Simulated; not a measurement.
## Be4Si2H2O9 — O-17 NMR of the central transition

Cell: a structure deposited in the COD, atoms as given.

```cif
data_Be4Si2H2O9
_symmetry_space_group_name_H-M 'Cmc2_1'
_symmetry_Int_Tables_number 36
_cell_length_a 8.7135
_cell_length_b 15.2680
_cell_length_c 4.5683
_cell_angle_alpha 90.000
_cell_angle_beta 90.000
_cell_angle_gamma 90.000
loop_
_atom_site_label
_atom_site_type_symbol
_atom_site_symmetry_multiplicity
_atom_site_Wyckoff_symbol
_atom_site_fract_x
_atom_site_fract_y
_atom_site_fract_z
Be1 Be 8 b 0.8274 0.0525 0.8438
Be5 Be 8 b 0.6736 0.2202 0.8491
Si Si 8 b 0.6749 0.1141 0.3460
H13 H 4 a 0.5000 0.7006 0.5797
H15 H 4 a 0.5000 0.3675 0.5470
O17 O 8 b 0.7101 0.1243 0.0000
O21 O 8 b 0.7905 0.0430 0.4935
O25 O 8 b 0.7062 0.2091 0.4988
O29 O 4 a 0.5000 0.0847 0.4084
O31 O 4 a 0.5000 0.2553 0.9123
O33 O 4 a 0.5000 0.5876 0.9022
```

One atom of each set is listed; the run and its k-mesh use a cell of 34 atoms with edges of 8.79, 8.79, 4.57 Å.

Method: Kohn–Sham DFT, PBE, plane waves and PAW, scalar-relativistic, 420 eV cutoff, Γ-centred 3×3×5 k-points, Fermi–Dirac smearing 0.02 eV.

O-17 has I = 5/2 and Q = -25.58 mb (Pyykkö 2018); at 9.4 T its Larmor frequency is ν₀ = 54.3 MHz. Only the quadrupole interaction is simulated: positions count from each site's isotropic chemical shift, and shift anisotropy, dipolar and J coupling are left out.

**Question.** Simulate the second-order pattern (static powder, Gaussian broadening 0.3 kHz) of site O17 (1 Si at 1.62 Å, 2 Be at 1.65–1.66 Å).

**Answer.** The calculation gives C_Q = 3.85 MHz and η = 0.65, so ν_Q = 0.577 MHz and the centre of gravity lies at -34.4 ppm (-1.87 kHz).

(offset (kHz), height): (-9.90, 0), (-9.51, 0), (-9.11, 9), (-8.72, 31), (-8.33, 33), (-7.93, 34), (-7.54, 35), (-7.15, 36), (-6.75, 37), (-6.36, 39), (-5.97, 40), (-5.57, 42), (-5.18, 43), (-4.79, 45), (-4.40, 48), (-4.00, 50), (-3.61, 54), (-3.22, 58), (-2.82, 63), (-2.43, 72), (-2.04, 92), (-1.64, 87), (-1.25, 75), (-0.86, 70), (-0.46, 69), (-0.07, 69), (0.32, 70), (0.72, 63), (1.11, 72), (1.50, 100), (1.90, 68), (2.29, 41), (2.68, 37), (3.08, 34), (3.47, 32), (3.86, 30), (4.26, 27), (4.65, 8), (5.04, 0), (5.44, 0)

At O17 V_zz stands upright on the plane through its three neighbours (within 4°).

At this cell the principal stresses reach 5 GPa in size with PBE, which can matter for small gradients. The largest force is 1.7 eV/Å, so the atoms aren't at the calculated equilibrium and relaxing them would move these values.

A run of the calculation behind this (34 atoms in its input) took 47 s of wall time on one thread of Intel Xeon Platinum 8488C (Sapphire Rapids). Command: `dft run input.yaml --threads 1 --pin off --max-ram 3072MiB --backend cpu --events-out ev --progress --plain --runs-dir out`. The host was shared, so the time is rough. The program was a development build.
